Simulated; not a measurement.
# Elastic constants of InPt₃ at 5 GPa (stress–strain coefficients): input and output

Level of theory: DFT PBEsol, scalar-relativistic, plane waves, PAW.

Launched with:
```bash
dft run input.yaml --threads 1 --pin off --max-ram 3072MiB --backend cpu --events-out ev --progress --plain --runs-dir out
```

Input (bare energies are in eV):
```yaml
crystal:
  lattice:
    - [3.967160619, 0.0, 0.0]
    - [0.0, 3.967160619, 0.0]
    - [0.0, 0.0, 3.967160619]
  atoms:
    - { symbol: In, position: [0.0, 0.0, 0.0] }
    - { symbol: Pt, position: [0.5, 0.5, 0.0] }
    - { symbol: Pt, position: [0.0, 0.5, 0.5] }
    - { symbol: Pt, position: [0.5, 0.0, 0.5] }
basis:
  ecutwfc: 420
kpoints:
  mp_grid: { grid: [10, 10, 10] }
hamiltonian:
  xc: pbesol
scf:
  occupations: { method: fermi_dirac, width: 0.15 }
output:
  forces: true
  stress: true
  eigenvalues: true
elastic:
  mode: relaxed_ion
  amplitude: 0.005
  stencil: two_point
```

From the output:
```
--- Elastic constants: 2 strain directions × 2 members + reference (group order 48) ---
  dense FFT box of the reference and of every strained cell: 27×27×27
  strains applied: 11, 23; error gains: componentwise 1.00 (the most a stress slope's error grows in a printed constant), spectral 1.73 (1 for all six strains in a standard setting)
  C = ∂σ_k/∂η_j (tension-positive GPa; Voigt order 11 22 33 23 13 12):
       330.391    213.585    213.585     -0.000     -0.000     -0.000
       213.585    330.391    213.585     -0.000     -0.000     -0.000
       213.585    213.585    330.391     -0.000     -0.000     -0.000
        -0.000     -0.000     -0.000    108.466      0.000      0.000
        -0.000     -0.000      0.000      0.000    108.466      0.000
        -0.000      0.000     -0.000      0.000      0.000    108.466
  reference stress σ⁰ (GPa):     -5.007     -5.007     -5.007     -0.000     -0.000      0.000
  C* (energy form; C + prestress term) asymmetry max|C*_kj − C*_jk| = 2.842e-14 GPa — a small one proves nothing (zero by symmetry where the batch's group is 432, −43m or m−3m); a large one is finite-difference/SCF noise where every solve ...
  moduli (Voigt/Reuss/Hill, GPa): K = 252.52/252.52/252.52   G = 88.44/80.77/84.61   E = 228.32   ν = 0.349
  mechanically stable: yes (min eigenvalue of sym C = 108.47 GPa)
  strain η (Voigt 11):  stress-route row diagonal C_11 = 330.39 GPa, energy-path curvature d²(F+E_count+ΔE)/dδ²/Ω₀ = 330.41 GPa
         δ    σ_11 (GPa) F (eV) n_scf n_hpsi n_pw
    -5.000e-3      -6.6845      -42678.4316772      10   94093   1237   relax 0 steps, max|allowed force component| 1.23e-28 eV/Å
     5.000e-3      -3.3805      -42678.4512195       7   76147   1248   relax 0 steps, max|allowed force component| 1.03e-28 eV/Å
  strain η (Voigt 23):  stress-route row diagonal C_44 = 108.47 GPa, energy-path curvature d²(F+E_count+ΔE)/dδ²/Ω₀ = 110.98 GPa
         δ    σ_23 (GPa) F (eV) n_scf n_hpsi n_pw
    -5.000e-3      -0.5423      -42678.4425208       8  128306   1244   relax 0 steps, max|allowed force component| 4.14e-29 eV/Å
     5.000e-3       0.5423      -42678.4425208       6  103582   1244   relax 0 steps, max|allowed force component| 2.45e-29 eV/Å
```

Time: 110 s on 1 thread of Arm Neoverse V1 (shared host), peak memory 0.64 GiB.

In a metal, frequencies and elastic constants depend on the k mesh and the smearing, soft modes and shear constants most. Spin–orbit coupling is left out, which can shift energies with elements as heavy as these. Other phases may be more stable at this pressure.